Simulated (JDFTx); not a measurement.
Nd:

```xyz
1
Lattice="0.0000 2.6049 2.6049 2.6049 0.0000 2.6049 2.6049 2.6049 0.0000" Properties=species:S:1:pos:R:3 pbc="T T T"
Nd    0.0000    0.0000    0.0000
```

This isn't the form of Nd at room conditions, which is double hcp.

- Program: JDFTx 1.7.0 (patched build)
- Task: single point
- Functional: PBE
- Potentials or basis: PseudoDojo-SR-PBE-0.4 3+ lanthanide files with smoothed tails
- Cutoff: 680 eV
- Density cutoff: 2721 eV
- k mesh: 9 × 9 × 9
- Occupations: fermi-dirac, width 0.05 eV
- Spin: no spin polarisation

On this cell: pressure -0.1 GPa; band gap on the k mesh none (metal or under the smearing width).

The same run follows on a disturbed copy (cell strained at random at fixed volume):

```
Nd
1.0
    -0.02405    2.62729    2.54351
     2.58449   -0.04135    2.56081
     2.57775    2.63785   -0.03461
Nd
1
Direct
  0.99613 0.99627 0.99276
```

What does the disturbed cell give?

The energy (extrapolated to zero smearing) moves by +2.9 meV/atom; pressure -0.1 GPa; band gap on the k mesh none (metal or under the smearing width).

Stress tensor (GPa, compression positive):
```
 0.04  0.31  0.17
 0.31 -0.42  0.53
 0.17  0.53  0.22
```

Caveats: the 4f electrons are frozen in the core as for a trivalent ion, so they carry no moment and show no levels.

Of two timed runs behind this (PBE single point), the shorter took 13 s of wall time and the longer 2.2 min, on one thread of Arm Neoverse V1. Launch command: `jdftx -c 1 -i Nd.in -o Nd.out`. The hosts were shared with other jobs.
